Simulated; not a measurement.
# Straining BaO

These are results of DFT PBE, scalar-relativistic, plane waves, PAW, not measurements. Run with 420 eV cutoff, 8×8×6 k-mesh, Gaussian smearing of 0.02 eV, no spin polarisation.

Reference structure (relaxed):

```yaml
crystal:
  lattice:
    - [2.78700, 2.78700, 0.00000]
    - [-2.78700, 2.78700, 0.00000]
    - [0.00000, 0.00000, 5.57400]
  atoms:
    - { symbol: Ba, position: [0.00000, 0.00000, 0.00000] }
    - { symbol: Ba, position: [0.50000, 0.50000, 0.50000] }
    - { symbol: O, position: [0.50000, 0.50000, 0.00000] }
    - { symbol: O, position: [0.00000, 0.00000, 0.50000] }
```

Deformation: uniaxial strain along c, with the lengths of a and b and the atoms relaxed and the angles held, all within the symmetry that the strain leaves. Energies are extrapolated to zero smearing. Stress is positive in compression, on the Cartesian axes of the cell above. Gaps are Kohn–Sham gaps over the whole zone.

Spin-orbit coupling is left out, which matters for the bands and energies of heavy elements.

Strains computed: -3.0, -2.0, -1.0, +1.0, +2.0, +3.0 %.

Task: At which strain does the energy stand 2.2 meV/atom over the relaxed crystal with σxx = 0.00, σyy = 0.00, σzz = -1.59 GPa?

Result: +2.0 %. The gap there is 2.06 eV against 2.10 unstrained.

Cost: 14 of the runs behind this (inputs of 4 atoms) took 13 to 60 s of wall time each (median 30 s), on one thread (processor not recorded). Of these: PBE single point, 13 s; PBE cell relaxation (6 runs), 54 to 60 s each. This isn't a like-for-like benchmark. The program was a development build.
